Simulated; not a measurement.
Method: DFT PBE, scalar-relativistic, plane waves, PAW. Settings: cutoff 420 eV, Γ-centred meshes spaced at most about 0.3 Å⁻¹, and about 0.25 Å⁻¹ or finer for metals (2π included), Gaussian smearing. No spin polarisation.

Each guess is relaxed in cell and atoms at zero pressure, on a coarse mesh first where it starts far from rest and then on a converged one. The steps can't lower the symmetry of the start, but it can rise. Energies are static (0 K, no zero-point motion).

Two unrelaxed guesses for SrCd:

A.

Space group Fm-3m (No. 225). a = 5.811 Å, b = 5.811 Å, c = 5.811 Å, α = 90.00°, β = 90.00°, γ = 90.00°
| atom | site | symmetry | x | y | z |
| --- | --- | --- | --- | --- | --- |
| Sr | 4a | m-3m | 0.0000 | 0.0000 | 0.0000 |
| Cd | 4b | m-3m | 0.5000 | 0.0000 | 0.0000 |

B.

Space group Fm-3m (No. 225). a = 6.683 Å, b = 6.683 Å, c = 6.683 Å, α = 90.00°, β = 90.00°, γ = 90.00°
```json
{"atom": "Sr", "site": "4a", "symmetry": "m-3m", "x": "0.0000", "y": "0.0000", "z": "0.0000"}
{"atom": "Cd", "site": "4b", "symmetry": "m-3m", "x": "0.5000", "y": "0.0000", "z": "0.0000"}
```

Problem. Do they relax into the same structure? If not, which is lower?

Solution. Yes. Both fall into one structure. A: Fm-3m at 24.5 Å³/atom → Fm-3m (rock salt type) at 39.7 Å³/atom; B: Fm-3m at 37.3 Å³/atom → Fm-3m (rock salt type) at 39.7 Å³/atom. Conventional cell: a = 6.826 Å. Around Sr lie 6 Cd at 3.41 Å; Cd has 6 Sr at 3.41 Å.

```cif
data_structure
_symmetry_space_group_name_H-M 'Fm-3m'
_symmetry_Int_Tables_number 225
_cell_length_a 6.8256
_cell_length_b 6.8256
_cell_length_c 6.8256
_cell_angle_alpha 90.000
_cell_angle_beta 90.000
_cell_angle_gamma 90.000
_cell_volume 317.99
loop_
_atom_site_label
_atom_site_type_symbol
_atom_site_symmetry_multiplicity
_atom_site_Wyckoff_symbol
_atom_site_fract_x
_atom_site_fract_y
_atom_site_fract_z
_atom_site_occupancy
Sr1 Sr 4 a 0.00000 0.00000 0.00000 1
Cd1 Cd 4 b 0.50000 0.00000 0.00000 1
```

Ends held by symmetry can be saddle points. This end isn't the lowest form computed: that has the caesium chloride type, space group Pm-3m (No. 221), is reached from a cell as deposited in COD and lies 180 meV/atom below it. Some structure types and database cells were kept out of the candidates from the start, so a known form may be missing.
